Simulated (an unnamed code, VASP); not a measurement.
TiSi: VASP beside the unnamed code

INCAR

```
ALGO = Normal
EDIFF = 1E-6
ENCUT = 520
GGA = PS
ISIF = 2
ISMEAR = 0
LASPH = True
LCHARG = False
LREAL = False
LWAVE = False
NBANDS = 42
NELM = 60
PREC = Accurate
SIGMA = 0.1
```

Contents of KPOINTS:

```
k-points
0
Gamma
  6 4 4
```

Contents of POSCAR:

```
TiSi
1.0
    3.6180000000      0.0000000000      0.0000000000
    0.0000000000      6.4920000000      0.0000000000
    0.0000000000      0.0000000000      4.9730000000
Ti Si
4 4
Direct
    0.0000000000      0.5000000000      0.0000000000
    0.5000000000      0.5000000000      0.5000000000
    0.5000000000      0.0000000000      0.5000000000
    0.0000000000      0.0000000000      0.0000000000
    0.0000000000      0.7660000000      0.6250000000
    0.0000000000      0.2340000000      0.6250000000
    0.5000000000      0.2880000000      0.0780000000
    0.5000000000      0.7120000000      0.0780000000
```

Input for the unnamed code:

```yaml
crystal:
  lattice:
    - [3.618, 0.0, 0.0]
    - [0.0, 6.492, 0.0]
    - [0.0, 0.0, 4.973]
  atoms:
    - { symbol: Ti, position: [0.0, 0.5, 0.0] }
    - { symbol: Ti, position: [0.5, 0.5, 0.5] }
    - { symbol: Ti, position: [0.5, 0.0, 0.5] }
    - { symbol: Ti, position: [0.0, 0.0, 0.0] }
    - { symbol: Si, position: [0.0, 0.766, 0.625] }
    - { symbol: Si, position: [0.0, 0.234, 0.625] }
    - { symbol: Si, position: [0.5, 0.288, 0.078] }
    - { symbol: Si, position: [0.5, 0.712, 0.078] }
basis:
  ecutwfc: 420
kpoints:
  mp_grid: { grid: [6, 4, 4] }
hamiltonian:
  xc: pbesol
scf:
  occupations: { method: gaussian, width: 0.1 }
output:
  forces: true
  stress: true
  eigenvalues: true
```

Alike in both runs: task single point; functional PBEsol; k mesh 6 × 4 × 4; occupations gaussian, width 0.1 eV; no spin polarisation.

|  | VASP | unnamed code |
| --- | --- | --- |
| version | VASP 6.6.1 | unnamed code |
| potentials or method | VASP PAW PBE potentials, release 64 (Ti_sv, Si) | scalar-relativistic, plane waves, PAW |
| plane-wave cutoff (eV) | 520 | 420 |
| valence electrons in the cell | 64 | 64 |

|  | VASP | unnamed code | unnamed code less VASP |
| --- | --- | --- | --- |
| gap on the k mesh at the Fermi level (eV) | none | none | - |
| pressure (GPa) | 13.1 | 13.0 | -0.05 |
| largest component of the traceless stress (GPa) | 12.40 | 12.36 | -0.045 |
| rms of the force components (eV/Å) | 1.286 | 1.285 | -0.0017 |

Atom by atom the forces differ by 0.004 eV/Å (rms over components). A gap of «none» marks a metal or a gap that the smearing closes. With one functional, cell and mesh, what is left measures potentials, basis and numerics.

Caveats: the PAW data sets were made with another functional, which shifts forces and pressure a little (VASP).

How long it took:

- unnamed code: 9.5 s of wall time on 1 thread of an Intel Xeon Platinum 8488C (Sapphire Rapids), started by `dft run input.yaml --threads 1 --pin off --max-ram 2560MiB --backend cpu --events-out ev --progress --plain --runs-dir out`.

Each time is that of a single run on a shared host, so it is rough. A time includes anything else that the run computed. The unnamed code was a development build. These times show the scale of the cost.
